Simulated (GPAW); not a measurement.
The system is ScS.

```xyz
2
Lattice="0.0000 2.5830 2.5830 2.5830 0.0000 2.5830 2.5830 2.5830 0.0000" Properties=species:S:1:pos:R:3 pbc="T T T"
Sc    2.5830    2.5830    2.5830
S     0.0000    0.0000    0.0000
```

Program: GPAW 26.7.0. Alike in all runs: no spin polarisation; cell as given; k mesh 9 × 9 × 9; cutoff (eV) 600.

Order these runs on this cell by their pressure, lowest first.
A. level PBE; potentials or basis GPAW PAW data sets (gpaw-data 1.2.1), pw; smearing fermi-dirac 0.05 eV; band path GXWKGLUWLK,UX; band points 100
B. level RPBE; potentials or basis the program's PAW data sets (release 1.2.1) made for this functional, pw; smearing fermi-dirac 0.05 eV; band path GXWKGLUWLK,UX; band points 80
C. level PBEsol; potentials or basis PAW data sets generated in the run's folder for this functional, pw; smearing gaussian 0.05 eV

C (-1.3 GPa), A (2.8 GPa), B (5.8 GPa).

Wall time of the runs with 2 atoms in the input: PBEsol single point, 19 s; RPBE band structure, 49 s; PBE band structure, 59 s. They ran on one thread of Arm Neoverse V1. This isn't a like-for-like benchmark. The hosts were shared with other jobs, which can slow a run.
